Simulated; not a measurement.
LaIn3:

```
CELL_PARAMETERS angstrom
4.77405 0.00000 0.00000
0.00000 4.77405 0.00000
0.00000 0.00000 4.77405
ATOMIC_POSITIONS crystal
La 0.00000 0.00000 0.00000
In 0.50000 0.50000 0.00000
In 0.00000 0.50000 0.50000
In 0.50000 0.00000 0.50000
```

The cell comes from a database or a generator and needn't be the stable form of this composition.

| Quantity | Value |
| --- | --- |
| Program | unnamed code |
| Task | single point |
| Functional | PBEsol |
| Potentials or basis | all-electron LAPW, scalar-relativistic |
| Cutoff | 163 eV (chosen from the basis error) |
| Basis error allowed | 0.001 eV/atom |
| k mesh | 6 × 6 × 6 |
| Occupations | fermi-dirac, width 0.05 eV |
| Spin | no spin polarisation |

On this cell: pressure -2.2 GPa; largest force zero by symmetry; band gap on the k mesh none (metal or under the smearing width).

The same run follows on a disturbed copy (atoms moved at random, drawn with an rms of 0.05 Å):

```
La In
1.0
     4.77405    0.00000    0.00000
     0.00000    4.77405    0.00000
     0.00000    0.00000    4.77405
La In
1 3
Cartesian
  -0.0255 0.1111 0.0452
  2.3931 2.3811 -0.0052
  0.0266 2.3874 2.3868
  2.3809 0.0145 2.3857
```

Q: What changes?

A: The energy (extrapolated to zero smearing) moves by +11.1 meV/atom; pressure -2.0 GPa; largest force 0.693 eV/Å; band gap on the k mesh none (metal or under the smearing width).

Forces on the atoms (eV/Å):
```
La   0.143 -0.628 -0.256
In  -0.069  0.336  0.007
In  -0.043  0.318  0.125
In  -0.030 -0.026  0.123
```

Stress tensor (GPa, compression positive):
```
-1.99 -0.06 -0.01
-0.06 -1.99  0.07
-0.01  0.07 -2.02
```

Time and hardware: of two timed runs behind this (PBEsol single point; inputs of 4 atoms), the shorter took 6 s of wall time and the longer 62 s, on 4 threads of Arm Neoverse V2. Launch command: `dft run input.yaml --threads 4 --pin off --max-ram 12288MiB --backend cpu --events-out ev --progress --plain --runs-dir out`. The hosts were shared with other jobs. The program was a development build.
